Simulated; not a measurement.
# SiO2 (Stishovite): a single-point run

Aim: the field gradients at the nuclei of SiO2 (Stishovite), from a sound single-point run.

Computed with an electronic-structure code (DFT, PBE, plane-wave PAW, default files, scalar-relativistic, unless a step's input says otherwise).

## (1) Starting point

It takes space group P4_2/mnm (No. 136, tetragonal). Conventional cell: a = 4.167 Å, b = 4.167 Å, c = 2.664 Å, α = 90.00°, β = 90.00°, γ = 90.00°. Si (site symmetry mmm) has 6 O at 1.76 to 1.80 Å as nearest neighbours. O (site symmetry m2m) is surrounded by 3 Si at 1.76 to 1.80 Å.

Coordinates:

```cif
data_structure
_symmetry_space_group_name_H-M 'P4_2/mnm'
_symmetry_Int_Tables_number 136
_cell_length_a 4.1667
_cell_length_b 4.1667
_cell_length_c 2.6645
_cell_angle_alpha 90.000
_cell_angle_beta 90.000
_cell_angle_gamma 90.000
_cell_volume 46.26
loop_
_atom_site_label
_atom_site_type_symbol
_atom_site_symmetry_multiplicity
_atom_site_Wyckoff_symbol
_atom_site_fract_x
_atom_site_fract_y
_atom_site_fract_z
_atom_site_occupancy
Si1 Si 2 a 0.00000 0.00000 0.00000 1
O1 O 4 f 0.30610 0.30610 0.00000 1
```

## (2) Input and run

The input, input.yaml:

```yaml
crystal:
  lattice:
    - [4.1667, 0.0, 0.0]
    - [0.0, 4.1667, 0.0]
    - [0.0, 0.0, 2.6645]
  atoms:
    - { symbol: Si, position: [0.0, 0.0, 0.0] }
    - { symbol: Si, position: [0.5, 0.5, 0.5] }
    - { symbol: O, position: [0.3061, 0.3061, 0.0] }
    - { symbol: O, position: [0.1939, 0.8061, 0.5] }
    - { symbol: O, position: [0.6939, 0.6939, 0.0] }
    - { symbol: O, position: [0.8061, 0.1939, 0.5] }
kpoints:
  mp_grid: { grid: [1, 1, 1] }
scf:
  occupations: { method: fermi_dirac, width: 0.02 }
  max_iter: 80
hamiltonian:
  xc: pbe
  pseudopotentials: { kind: paw }
output:
  forces: true
  stress: true
  populations: true
  efg: { quadrupole_moments_barn: { O: -0.02558 }, contact_densities: true }
```

Run with:

```
$ dft run input.yaml --threads 1 --pin off --max-ram 3072MiB --backend cpu --events-out ev --progress --plain --runs-dir out
```

**Question.** How will this run end, and is anything wrong with its input?

This run ends as converged. It gives a pressure of 36 GPa and a largest force of 3.2 eV/Å, which is large; a structure far from rest gives such values too, whatever the setting.

In the input, kpoints.mp_grid.grid is [1, 1, 1]. One k-point can't sample the Brillouin zone of so small a cell.

To check: set kpoints.mp_grid.grid to [7, 7, 11].

Time and hardware: of two timed runs behind this (inputs of 6 atoms), the shorter needed 0.89 s of wall time and the longer 3.2 s, on one thread of Intel Xeon 6975P-C (Granite Rapids). The hosts were shared with other jobs. The program was a development build.
